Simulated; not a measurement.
Theory: DFT PBE, scalar-relativistic, plane waves, PAW. All cells share a 420 eV cutoff and Γ-centred k meshes spaced at most about 0.3 Å⁻¹ (about 0.25 or finer for metals, 2π included). Spin is collinear.

Temperature and zero-point effects are left out.

Two relaxed structures of EuS:

A. (parallel moments up to 6.7 μB)

```
CELL_PARAMETERS angstrom
0.00000 2.92499 2.92499
2.92499 0.00000 2.92499
2.92499 2.92499 0.00000
ATOMIC_POSITIONS crystal
Eu 0.00000 0.00000 0.00000
S 0.50000 0.50000 0.50000
```

B. (parallel moments up to 6.8 μB)

```
CELL_PARAMETERS angstrom
3.57597 0.00000 0.00000
0.00000 3.57597 0.00000
0.00000 0.00000 3.57597
ATOMIC_POSITIONS crystal
Eu 0.50000 0.50000 0.50000
S 0.00000 0.00000 0.00000
```

Question: Which would you expect to be lower, and how large is the difference?

Answer: A is lower, by 0.34 eV/atom. A has the rock salt type, space group Fm-3m (No. 225), 25.0 Å³/atom and no gap on its mesh; B has the caesium chloride type, space group Pm-3m (No. 221), 22.9 Å³/atom and no gap. Counting S atoms around Eu (those within 1.25 times the shortest such distance or 1.15 times the sum of covalent radii), A has Eu 6 and B has Eu 8. The lower one is the more open, so pressure narrows the difference. In A, Eu has 6 S at 2.92 Å; S has 6 Eu at 2.92 Å. In B, Eu is surrounded by 8 S at 3.10 Å and 6 Eu at 3.58 Å; S has 8 Eu at 3.10 Å and 6 S at 3.58 Å. Origin: A, reached from a Materials Project cell; B, invented.

In such compounds of Eu a zero gap at this level may well be an artefact, since no Hubbard U is applied. Another magnetic order may lie lower. Cells relaxed within their symmetry can be saddle points.
